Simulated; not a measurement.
Runs of the program on YbS. Symmetry: Fm-3m, No. 225, cubic system. Conventional cell: a = 5.677 Å, b = 5.677 Å, c = 5.677 Å, α = 90.00°, β = 90.00°, γ = 90.00°. Yb (site symmetry m-3m) has 6 S at 2.84 Å as nearest neighbours. S (site symmetry m-3m) is surrounded by 6 Yb at 2.84 Å.

```tsv
level	potentials or basis	cutoff (eV)	pressure (GPa)	moment (μB)
PBEsol	all-electron LAPW, inner shells corrected to Dirac's equation	230	-6.2	0.00
PBEsol	all-electron LAPW, scalar-relativistic	230	(a)	0.00
LDA	all-electron LAPW, scalar-relativistic	230	-8.7	0.00
PBEsol	all-electron LAPW, non-relativistic	202	3.5	0.00
```

Alike in all rows: task band structure; spin collinear, ferromagnetic start; cell as given; k mesh 8 × 8 × 8; smearing fermi-dirac 0.05 eV; basis error allowed 0.001 eV/atom.

Question: Estimate the missing entries.

Answer: (a) -6.3.

Caveats: an open f shell can end in a state above the lowest; the starting moments weren't kept; relativity is left out, which matters for the heavier elements (some runs).

Wall times with 2 atoms in the input: LDA band structure, 30 s; PBEsol band structure (3 runs), 17 to 32 s each. They ran on 2 threads of Arm Neoverse V1. Each time covers all that its run computed. The hosts were shared, and the program was a development build.
